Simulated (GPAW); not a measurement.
Be:

```
Be
1.0
     2.17047    0.00000    0.00000
    -0.72349    2.04634    0.00000
    -0.72349   -1.02317    1.77218
Be
1
Direct
  0.00000 0.00000 0.00000
```

This isn't the form of Be at room conditions, which is hcp.

The cell isn't the ideal one: the cell as VASP's run set it.

| Quantity | Value |
| --- | --- |
| Program | GPAW 26.7.0 |
| Task | relaxation of cell and atoms |
| Functional | RPBE |
| Dispersion | D3(BJ) |
| Potentials or basis | the program's PAW data sets (release 1.2.1) made for this functional |
| Cutoff | 800 eV |
| Basis | pw |
| k mesh | 15 × 15 × 15 |
| Occupations | fermi-dirac, width 0.1 eV |
| Spin | no spin polarisation |

At the start: pressure -21.9 GPa; volume 7.87 Å³/atom.

Problem. Where does the relaxation end?

Solution. Over 4 steps the energy falls by 101.8 meV/atom and the volume is 6.57 Å³/atom (-16.6 %); space group Im-3m (No. 229, to 0.05 Å).

Step by step:
| step | energy change (eV) | largest force (eV/Å) | pressure (GPa) | volume (Å³) |
| --- | --- | --- | --- | --- |
| 1 | 0.0000 | 0.0000 | -21.92 | 7.87 |
| 2 | -0.0441 | 0.0000 | -17.56 | 7.52 |
| 3 | -0.1011 | 0.0000 | 2.31 | 6.47 |
| 4 | -0.1018 | 0.0000 | -0.16 | 6.57 |

Final structure:
```xyz
1
Lattice="2.0432 0.0000 0.0000 -0.6811 1.9264 0.0000 -0.6811 -0.9632 1.6683" Properties=species:S:1:pos:R:3 pbc="T T T"
Be    0.0000    0.0000    0.0000
```

Caveat: the real-space grid changes only in steps as the cell moves; the volume moved by over 15 % at a fixed basis, so the end points are rough; pairwise dispersion overbinds metals, which lowers pressure and volume.

The RPBE+D3(BJ) cell relaxation behind this took 23 s on one thread of Arm Neoverse V1. The host was shared with other jobs, which can slow a run.
